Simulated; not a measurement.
# NaC: a short molecular-dynamics run

A trajectory of NaC, a database structure with 16 atoms that was not relaxed first: 60 steps of 2 fs under a Nosé-Hoover thermostat at 900 K.

Method: DFT PBE, plane waves, PAW, scalar-relativistic, no spin polarisation.

## (1) The starting structure

The cell holds 16 atoms (C8Na8): a = 6.714 Å, b = 6.714 Å, c = 7.897 Å, α = 64.84°, β = 64.84°, γ = 90.00°.

Structure file:

```
C Na
1.0
     0.00000    6.71411    0.00000
     6.71411    0.00000    0.00000
     3.35705    3.35705   -6.31025
C Na
8 8
Direct
  0.43779 0.18779 0.75000
  0.18779 0.31221 0.25000
  0.31221 0.06221 0.75000
  0.06221 0.43779 0.25000
  0.56221 0.81221 0.25000
  0.81221 0.68779 0.75000
  0.68779 0.93779 0.25000
  0.93779 0.56221 0.75000
  0.25000 0.43997 0.50000
  0.43997 0.75000 0.00000
  0.75000 0.06003 0.50000
  0.06003 0.25000 0.00000
  0.75000 0.56003 0.50000
  0.56003 0.25000 0.00000
  0.25000 0.93997 0.50000
  0.93997 0.75000 0.00000
```

## (2) The run

input.yaml

```yaml
crystal:
  lattice:
    - [0.0, 6.714109, -2.7e-07]
    - [6.714109, 0.0, -2.7e-07]
    - [3.35705425, 3.35705425, -6.31025127]
  atoms:
    - { symbol: C, position: [0.43779, 0.18779, 0.75] }
    - { symbol: C, position: [0.18779, 0.31221, 0.25] }
    - { symbol: C, position: [0.31221, 0.06221, 0.75] }
    - { symbol: C, position: [0.06221, 0.43779, 0.25] }
    - { symbol: C, position: [0.56221, 0.81221, 0.25] }
    - { symbol: C, position: [0.81221, 0.68779, 0.75] }
    - { symbol: C, position: [0.68779, 0.93779, 0.25] }
    - { symbol: C, position: [0.93779, 0.56221, 0.75] }
    - { symbol: Na, position: [0.25, 0.43997, 0.5] }
    - { symbol: Na, position: [0.43997, 0.75, 1.0] }
    - { symbol: Na, position: [0.75, 0.06003, 0.5] }
    - { symbol: Na, position: [0.06003, 0.25, 0.0] }
    - { symbol: Na, position: [0.75, 0.56003, 0.5] }
    - { symbol: Na, position: [0.56003, 0.25, 0.0] }
    - { symbol: Na, position: [0.25, 0.93997, 0.5] }
    - { symbol: Na, position: [0.93997, 0.75, 0.0] }
kpoints:
  mp_grid: { grid: [3, 3, 3] }
magnetization:
  spin_polarized: false
scf:
  occupations: { method: gaussian, width: 0.1 }
hamiltonian:
  pseudopotentials: { kind: paw }
  xc: pbe
basis:
  ecutwfc: 420
md:
  timestep: 2.0
  n_steps: 60
  ensemble: nvt_nose_hoover
  temperature: 900.0
  initial_velocities: maxwell_boltzmann
  seed: 204948
```

Run with:

```
dft run input.yaml --threads 2 --pin off --max-ram 2560MiB --backend cpu --events-out ev --progress --plain --runs-dir out
```

The program printed, cut to the lines that bear on the results:

```text
Warning: md: disabling space-group detection — thermal motion breaks the input geometry's symmetry, so no spatial operation reduces the k-mesh or symmetrises the density; time reversal is kept, so that k and −k are solved as one point where they differ and the mesh holds both, and exact [...]
Warning: RAYON_NUM_THREADS=2 ignored (pool sized by the plan → 2); use --threads N
[...]
Pseudopotentials: kind: paw
Pseudopotential: C, paw, valence charge 4, recommended cutoff 420 eV (normal), C.paw
Pseudopotential: Na, paw, valence charge 9, recommended cutoff 420 eV (normal), Na.paw
Functional definition: PBE
[...]
Crystal: 16 atoms, lattice volume = 284.461 Å³
Basis set: ecut = 420 eV, 5557 PW (Γ), exchange–correlation on 90×90×108 points (8 copies of the dense FFT grid, shifted against one another)
Bands: 68, of which v1, the nominal top of the filled ones, is band 52 counted from 1 (51 counted from 0)
Symmetry: 1 space group operations
k-points: 14 of 27 (time reversal used)
[...]
SCF iter   1: F=—  HF=-13894.481146 eV  |F-HF|=—  |Δ(HF+E_count)|=         —  Δρ=9.93e-4  dr2=1.05e-3  ethr=1.77e-3  ⟨swp⟩=6.7  Hψ=3751  notcnv=0  defer=4
[...]
md step     0: t =     0.00 fs  T =   900.0 K  F+E_penalty+E_count = -13894.49688744 eV  E_kin = 1.745010 eV  conserved = -13892.75187745 eV  (8 SCF iters)
[...]
md step     3: t =     6.00 fs  T =  1037.3 K  F+E_penalty+E_count = -13894.82335559 eV  E_kin = 2.011137 eV  conserved = -13892.81100942 eV  (9 SCF iters)
md step     4: t =     8.00 fs  T =   786.5 K  F+E_penalty+E_count = -13894.29565484 eV  E_kin = 1.524913 eV  conserved = -13892.76864825 eV  (9 SCF iters)
```

## (3) More of the same log

The log, continued, cut to the lines that bear on the results:

```text
md step     5: t =    10.00 fs  T =   754.9 K  F+E_penalty+E_count = -13894.23603328 eV  E_kin = 1.463589 eV  conserved = -13892.76971555 eV  (8 SCF iters)
[...]
md step    19: t =    38.00 fs  T =   481.0 K  F+E_penalty+E_count = -13893.75421332 eV  E_kin = 0.932703 eV  conserved = -13892.82781596 eV  (7 SCF iters)
[...]
md step    33: t =    66.00 fs  T =   706.8 K  F+E_penalty+E_count = -13894.10110473 eV  E_kin = 1.370508 eV  conserved = -13892.82710519 eV  (7 SCF iters)
[...]
md step    47: t =    94.00 fs  T =   732.7 K  F+E_penalty+E_count = -13893.96633464 eV  E_kin = 1.420641 eV  conserved = -13892.82265261 eV  (7 SCF iters)
[...]
md step    59: t =   118.00 fs  T =   878.2 K  F+E_penalty+E_count = -13893.97888760 eV  E_kin = 1.702659 eV  conserved = -13892.77945599 eV  (7 SCF iters)
[...]
md step    60: t =   120.00 fs  T =  1068.8 K  F+E_penalty+E_count = -13894.37872583 eV  E_kin = 2.072391 eV  conserved = -13892.83185591 eV  (10 SCF iters)
SCF converged after 10 iterations
Free energy (F): -13894.378726 eV
[...]
E sigma→0 (E₀):  -13894.378726 eV
Fermi energy:    3.125713 eV
[...]
--- Forces (eV/Å), atoms counted from 1 ---
  atom   1  C     -0.22241107    -0.62036637     0.19227678
  atom   2  C     -0.72769133    -0.06340958     0.05982663
  atom   3  C     -0.08490172     1.15729979     0.01245216
  atom   4  C      0.57341749     0.07679388     0.24137114
  atom   5  C     -0.45512983    -0.51015918    -0.00137036
  atom   6  C     -4.00008315     3.85781354     0.37155757
  atom   7  C      0.74480197     0.70678894    -0.18801048
  atom   8  C      4.19119420    -3.50828767     0.36853127
[...]
--- MD trajectory: 60 steps, t = 0.0 → 120.0 fs ---
  final state: T = 1068.8 K   F+E_penalty+E_count = -13894.37872583 eV   E_kin = 2.072391 eV
  conserved energy: peak-to-peak 1.042e-1 eV (6.515e-3 eV/atom) over 120.0 fs
```

Run time: 28 min. Hardware: 2 threads of an Arm CPU, shared host; peak memory 0.79 GiB.

## (4) The trajectory

One step in 3; energies are changes from step 0; msd is the mean square displacement from the start, the centre of mass held:

| time (fs) | T (K) | potential energy change (meV/atom) | conserved energy change (meV/atom) | msd Na (Å²) | msd C (Å²) |
| --- | --- | --- | --- | --- | --- |
| 0.0 | 900 | 0.0 | 0.00 | 0.000 | 0.000 |
| 6.0 | 1037 | -20.4 | -3.70 | 0.004 | 0.008 |
| 12.0 | 934 | -8.1 | -3.85 | 0.014 | 0.019 |
| 18.0 | 563 | 40.5 | 0.00 | 0.029 | 0.029 |
| 24.0 | 575 | 35.9 | -3.22 | 0.047 | 0.050 |
| 30.0 | 535 | 39.9 | -4.23 | 0.066 | 0.058 |
| 36.0 | 265 | 76.9 | -0.30 | 0.082 | 0.056 |
| 42.0 | 433 | 54.7 | -2.78 | 0.095 | 0.063 |
| 48.0 | 600 | 33.4 | -4.57 | 0.104 | 0.057 |
| 54.0 | 437 | 58.2 | -0.82 | 0.109 | 0.048 |
| 60.0 | 551 | 44.3 | -2.47 | 0.112 | 0.053 |
| 66.0 | 707 | 24.7 | -4.70 | 0.111 | 0.053 |
| 72.0 | 496 | 55.7 | -1.31 | 0.109 | 0.051 |
| 78.0 | 522 | 54.2 | -2.14 | 0.104 | 0.062 |
| 84.0 | 696 | 32.5 | -4.85 | 0.096 | 0.063 |
| 90.0 | 518 | 59.6 | -1.90 | 0.087 | 0.059 |
| 96.0 | 567 | 57.1 | -1.67 | 0.077 | 0.063 |
| 102.0 | 846 | 22.8 | -5.00 | 0.066 | 0.054 |
| 108.0 | 771 | 38.0 | -2.71 | 0.055 | 0.043 |
| 114.0 | 782 | 42.2 | -1.26 | 0.046 | 0.044 |
| 120.0 | 1069 | 7.4 | -5.00 | 0.039 | 0.036 |

time (fs), T (K) and a bar:
```
      0.0        900 ########################
      6.0       1037 #############################
     10.0        755 ##################
     16.0        773 ###################
     20.0        688 ################
     26.0        336 ###
     32.0        592 ############
     36.0        265 
     42.0        433 ######
     46.0        359 ####
     52.0        474 ########
     58.0        736 ##################
     62.0        396 #####
     68.0        730 #################
     74.0        679 ###############
     78.0        522 ##########
     84.0        696 ################
     88.0        488 ########
     94.0        733 #################
    100.0        632 ##############
    104.0        810 ####################
    110.0        952 ##########################
    114.0        782 ###################
    120.0       1069 ##############################
```

Pair distribution over the second half of the run:

| r (Å) | g C–C | g C–Na | g Na–Na |
| --- | --- | --- | --- |
| 0.68 | 0.00 | 0.00 | 0.00 |
| 0.84 | 0.00 | 0.00 | 0.00 |
| 1.00 | 0.00 | 0.00 | 0.00 |
| 1.16 | 4.44 | 0.00 | 0.00 |
| 1.32 | 7.98 | 0.00 | 0.00 |
| 1.48 | 0.17 | 0.00 | 0.00 |
| 1.64 | 0.00 | 0.00 | 0.00 |
| 1.80 | 0.00 | 0.00 | 0.00 |
| 1.96 | 0.00 | 0.00 | 0.00 |
| 2.12 | 0.00 | 0.00 | 0.00 |
| 2.28 | 0.00 | 0.53 | 0.00 |
| 2.44 | 0.00 | 3.90 | 0.00 |
| 2.60 | 0.00 | 4.44 | 0.00 |
| 2.76 | 0.00 | 3.50 | 0.00 |
| 2.92 | 0.00 | 2.39 | 0.46 |

First peaks of g(r) (not always the tallest), and, where a minimum follows, the mean number of second-named atoms round a first-named one up to the next minimum:

| pair | peak (Å) | height | minimum (Å) | neighbours |
| --- | --- | --- | --- | --- |
| C–C | 1.24 | 8.1 | 1.56 | 1.0 |
| C–Na | 2.52 | 4.7 | - | - |

## (5) Frames from the trajectory

Extended XYZ, with forces in eV/Å:

```xyz
16
Lattice="0.000 6.714 0.000 6.714 0.000 0.000 3.357 3.357 -6.310" Properties=species:S:1:pos:R:3:forces:R:3 pbc="T T T" time_fs=20.0 T=688 dE=0.3395
C     3.854    5.387   -4.678    3.381    2.801   -0.126
C     2.796    2.072   -1.666   -1.201    1.106    0.539
C     2.860    4.696   -4.699   -3.542   -2.741   -0.297
C     3.754    1.291   -1.672    1.831   -1.262    0.300
C     6.253    4.815   -1.613   -2.471   -1.706   -0.137
C     7.170    8.199   -4.802    5.837   -4.409   -0.018
C     7.388    5.280   -1.582    2.138    1.642   -0.252
C     6.171    8.838   -4.784   -5.731    3.809    0.500
Na    4.387    3.427   -3.008    0.512    0.104   -0.378
Na    8.477    6.338   -6.414   -0.156   -0.034    0.273
Na    2.189    6.733   -3.061   -0.282   -0.355   -0.397
Na    1.715    0.387    0.037   -0.040    0.190    0.004
Na    5.431    6.581   -3.194    0.204    0.326   -0.042
Na    1.595    3.955    0.112    0.202   -0.638    0.002
Na    8.080    3.131   -3.200   -0.535    0.679   -0.126
Na    5.074    6.222   -0.070   -0.145    0.488    0.154
16
Lattice="0.000 6.714 0.000 6.714 0.000 0.000 3.357 3.357 -6.310" Properties=species:S:1:pos:R:3:forces:R:3 pbc="T T T" time_fs=40.0 T=599 dE=0.4991
C     3.863    5.395   -4.688   -0.711    0.072   -0.225
C     2.740    2.012   -1.596    2.540   -1.362    0.169
C     2.796    4.713   -4.729    0.539   -0.097   -0.184
C     3.831    1.312   -1.678   -1.980    1.249    0.471
C     6.264    4.851   -1.667    2.228   -0.088    0.046
C     7.174    8.241   -4.849    1.665   -1.803   -0.311
C     7.496    5.239   -1.676   -2.523   -0.201   -0.109
C     6.114    8.856   -4.704   -1.617    1.082    0.570
Na    4.218    3.512   -2.918    0.670    0.089   -0.429
Na    8.538    6.355   -6.476   -0.179   -0.090    0.334
Na    2.256    6.700   -3.029   -0.278   -0.314   -0.457
Na    1.741    0.409    0.069   -0.081    0.179    0.042
Na    5.463    6.503   -3.235    0.291    0.570   -0.055
Na    1.540    4.049    0.218    0.108   -0.760   -0.205
Na    8.084    3.012   -3.259   -0.510    0.865    0.151
Na    5.091    6.212   -0.119   -0.162    0.609    0.192
16
Lattice="0.000 6.714 0.000 6.714 0.000 0.000 3.357 3.357 -6.310" Properties=species:S:1:pos:R:3:forces:R:3 pbc="T T T" time_fs=60.0 T=551 dE=0.7088
C     3.771    5.500   -4.759   -3.035   -2.581   -0.155
C     2.806    1.959   -1.433    4.216   -1.894   -0.909
C     2.786    4.620   -4.820    3.164    2.331    0.233
C     3.958    1.292   -1.594   -4.167    2.044    0.478
C     6.311    4.666   -1.700    4.097    2.399   -0.273
C     7.106    8.074   -4.908   -1.577    1.217    0.719
C     7.466    5.341   -1.809   -4.535   -2.509    0.801
C     6.146    8.858   -4.523    1.497   -1.498   -1.021
Na    4.156    3.610   -2.894    0.637   -0.244   -0.226
Na    8.569    6.358   -6.487   -0.284   -0.079    0.307
Na    2.281    6.619   -3.067   -0.049    0.269   -0.259
Na    1.751    0.463    0.104   -0.120   -0.110    0.173
Na    5.542    6.515   -3.281    0.224    0.409    0.105
Na    1.503    4.021    0.286    0.123   -0.316   -0.554
Na    8.007    3.031   -3.290   -0.159    0.510    0.471
Na    5.084    6.297   -0.142   -0.031    0.054    0.110
16
Lattice="0.000 6.714 0.000 6.714 0.000 0.000 3.357 3.357 -6.310" Properties=species:S:1:pos:R:3:forces:R:3 pbc="T T T" time_fs=80.0 T=381 dE=1.1777
C     3.609    5.595   -4.830   -2.280   -4.685   -0.107
C     2.961    2.015   -1.366    3.811   -2.790   -0.925
C     2.889    4.463   -4.897    2.749    4.362    0.610
C     4.018    1.194   -1.520   -4.456    3.122    0.039
C     6.369    4.466   -1.692    3.372    4.248   -0.447
C     7.022    7.875   -4.945   -2.387    3.468    1.771
C     7.300    5.434   -1.836   -3.535   -3.914    0.965
C     6.181    8.797   -4.450    2.561   -3.076   -2.355
Na    4.202    3.672   -2.908    0.544   -0.497   -0.079
Na    8.554    6.350   -6.451   -0.427   -0.088    0.194
Na    2.281    6.567   -3.139   -0.232    0.534    0.204
Na    1.745    0.508    0.160    0.014   -0.204   -0.069
Na    5.653    6.595   -3.311   -0.214    0.111    0.331
Na    1.484    3.931    0.265    0.161    0.010   -0.698
Na    7.902    3.140   -3.245    0.148    0.143    0.339
Na    5.073    6.398   -0.147    0.171   -0.745    0.227
16
Lattice="0.000 6.714 0.000 6.714 0.000 0.000 3.357 3.357 -6.310" Properties=species:S:1:pos:R:3:forces:R:3 pbc="T T T" time_fs=100.0 T=632 dE=0.8146
C     3.553    5.554   -4.866   -1.043   -3.997    0.128
C     3.108    2.137   -1.416    1.619   -2.944   -0.571
C     3.018    4.346   -4.875    1.176    4.014    0.373
C     3.908    1.101   -1.572   -2.489    3.037    0.139
C     6.356    4.418   -1.639    1.879    3.391   -0.120
C     7.065    7.781   -4.943   -3.451    4.488    1.540
C     7.139    5.469   -1.745   -1.777   -2.910    0.479
C     6.157    8.742   -4.600    3.955   -3.603   -1.755
Na    4.347    3.655   -2.937    0.299   -0.465   -0.119
Na    8.473    6.335   -6.385   -0.223   -0.144    0.035
Na    2.239    6.592   -3.182   -0.203    0.400    0.284
Na    1.743    0.519    0.206    0.237   -0.266   -0.397
Na    5.732    6.701   -3.285   -0.648   -0.055    0.424
Na    1.487    3.824    0.135    0.236    0.098   -0.384
Na    7.813    3.279   -3.146    0.356   -0.319   -0.201
Na    5.084    6.407   -0.119    0.076   -0.726    0.144
16
Lattice="0.000 6.714 0.000 6.714 0.000 0.000 3.357 3.357 -6.310" Properties=species:S:1:pos:R:3:forces:R:3 pbc="T T T" time_fs=120.0 T=1069 dE=0.1182
C     3.676    5.413   -4.855   -0.222   -0.620    0.192
C     3.109    2.197   -1.526   -0.728   -0.063    0.060
C     3.011    4.333   -4.752   -0.085    1.157    0.012
C     3.695    1.096   -1.698    0.573    0.077    0.241
C     6.262    4.536   -1.530   -0.455   -0.510   -0.001
C     7.196    7.850   -4.885   -4.000    3.858    0.372
C     7.074    5.482   -1.595    0.745    0.707   -0.188
C     6.208    8.775   -4.883    4.191   -3.508    0.369
Na    4.552    3.558   -2.990   -0.143   -0.275   -0.216
Na    8.346    6.304   -6.304    0.166   -0.254   -0.084
Na    2.159    6.681   -3.185    0.018   -0.062   -0.056
Na    1.776    0.483    0.192   -0.002   -0.144   -0.550
Na    5.712    6.809   -3.192   -0.633   -0.010    0.031
Na    1.529    3.721   -0.064    0.259    0.103    0.189
Na    7.776    3.380   -3.071    0.523   -0.315   -0.441
Na    5.107    6.308   -0.064   -0.209   -0.140    0.070
```

## (6) What came out

| quantity | value |
| --- | --- |
| length | 60 steps of 2 fs |
| temperature, first and last step | 900 and 1069 K |
| temperature, second half | mean 665 K, from 381 to 1069 K |
| potential energy, second half | +42 meV/atom from the start |
| largest change of the conserved energy | 6.47 meV/atom |
| mean square displacement, second half | Na 0.082, C 0.054 Å² |

What this shows: Against a set 900 K the second half averages 665 K with a spread of 167 K (in equilibrium 16 atoms would scatter by about 190 K, over a far longer run). The conserved energy strays from its start by at most 6.47 meV/atom, 8.2 % of the mean kinetic energy, which is poor: the step of 2 fs is too long for the fastest motion. The farthest move is 0.61 Å against a mean nearest distance of 1.9 Å: a large displacement, and the run is too short to tell whether atoms leave their places. Averages from a run of 120 fs with 16 atoms are rough.
